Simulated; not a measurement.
# LiCl with Te replacing Cl: Gradients around a point defect

Defect: Te replacing Cl, cell charge -1, 54 atoms; a supercell of LiCl (rock salt type, Fm-3m) built from a Materials Project structure (computed, not necessarily an observed phase), with the ions relaxed around the defect (PBE).

```cif
data_Li27TeCl26
_symmetry_space_group_name_H-M 'Fm-3m'
_symmetry_Int_Tables_number 225
_cell_length_a 15.2527
_cell_length_b 15.2527
_cell_length_c 15.2527
_cell_angle_alpha 90.000
_cell_angle_beta 90.000
_cell_angle_gamma 90.000
loop_
_atom_site_label
_atom_site_type_symbol
_atom_site_symmetry_multiplicity
_atom_site_Wyckoff_symbol
_atom_site_fract_x
_atom_site_fract_y
_atom_site_fract_z
Li1 Li 32 f 0.3354 0.8354 0.8354
Li2 Li 24 e 0.5000 0.0000 0.8294
Li6 Li 48 h 0.8322 0.1678 0.0000
Li27 Li 4 a 0.0000 0.5000 0.5000
Te Te 4 b 0.5000 0.0000 0.0000
Cl29 Cl 48 i 0.6707 0.1707 0.0000
Cl32 Cl 32 f 0.8336 0.1664 0.1664
Cl42 Cl 24 e 0.0000 0.5000 0.3343
```

One atom of each set is listed; the run and its k-mesh use a cell of 54 atoms with edges of 10.79, 10.79, 10.79 Å.

The numbers come from a DFT calculation (PBE, plane waves and PAW, scalar-relativistic, 420 eV cutoff, Γ-centred 2×2×2 k-points, Fermi–Dirac smearing 0.01 eV, cell charge -1).

V_zz is the principal component of the electric field gradient with the largest magnitude, η = (V_xx − V_yy)/V_zz and C_Q = eQV_zz/h.

Moments used: Q(7Li) = -40.10 mb; Q(35Cl) = -81.12 mb. A dash for C_Q marks nuclei without such a moment.

Task: List the sites by distance from the defect with their parameters.

Result: The run is not spin-polarised.

```json
{"site": "Te", "atoms alike": "1", "distance (Å)": "0.00", "to the next image (Å)": "10.79", "V_zz (10²¹ V/m²)": "0.00", "η": "–", "C_Q (MHz)": "–"}
{"site": "Li2", "atoms alike": "6", "distance (Å)": "2.60", "to the next image (Å)": "9.13", "V_zz (10²¹ V/m²)": "-0.16", "η": "0.00", "C_Q (MHz)": "0.154"}
{"site": "Cl29", "atoms alike": "12", "distance (Å)": "3.68", "to the next image (Å)": "7.10", "V_zz (10²¹ V/m²)": "-2.22", "η": "0.01", "C_Q (MHz)": "4.36"}
{"site": "Li1", "atoms alike": "8", "distance (Å)": "4.35", "to the next image (Å)": "7.66", "V_zz (10²¹ V/m²)": "0.006", "η": "0.00", "C_Q (MHz)": "-0.005"}
{"site": "Cl42", "atoms alike": "6", "distance (Å)": "5.10", "to the next image (Å)": "8.03", "V_zz (10²¹ V/m²)": "0.22", "η": "0.00", "C_Q (MHz)": "-0.429"}
{"site": "Li6", "atoms alike": "12", "distance (Å)": "5.68", "to the next image (Å)": "5.68", "V_zz (10²¹ V/m²)": "-0.016", "η": "0.41", "C_Q (MHz)": "0.015"}
{"site": "Cl32", "atoms alike": "8", "distance (Å)": "6.23", "to the next image (Å)": "6.23", "V_zz (10²¹ V/m²)": "0.15", "η": "0.00", "C_Q (MHz)": "-0.290"}
{"site": "Li27", "atoms alike": "1", "distance (Å)": "7.63", "to the next image (Å)": "7.63", "V_zz (10²¹ V/m²)": "0.00", "η": "–", "C_Q (MHz)": "0"}
```

In the pure host every site is cubic and has no gradient, so all of these come from the defect and its images; values under about 0.05 can also be noise of the relaxation.

The impurity has 6 Li at 2.60 Å.

The defect repeats with the cell of 54 atoms, so it feels its images. Li6, Cl32 and Li27 lie about as near to a second image as to the first, so V_zz and η there (zeros too) aren't those beside a lone defect. The relaxation keeps the site symmetry m-3m of the start, so the impurity can't leave its site; a start off the site could end lower. A uniform background compensates the cell's charge. Without spin–orbit coupling the gradients at and beside Te can be off by some per cent, at some sites by more. With these PAW files V_zz is typically within 2 to 3 % of all-electron values, but misses above 10 % occur on Li.

The relaxation (4 steps) took 2.8 min of wall time (2.8 min of CPU time) and 1.6 GiB at its peak, on 1 thread of Arm Neoverse V1 (aarch64; 8 cores open to the job, memory cap 3.0 GiB, no GPU), a shared host with a load of 0.6 a core.
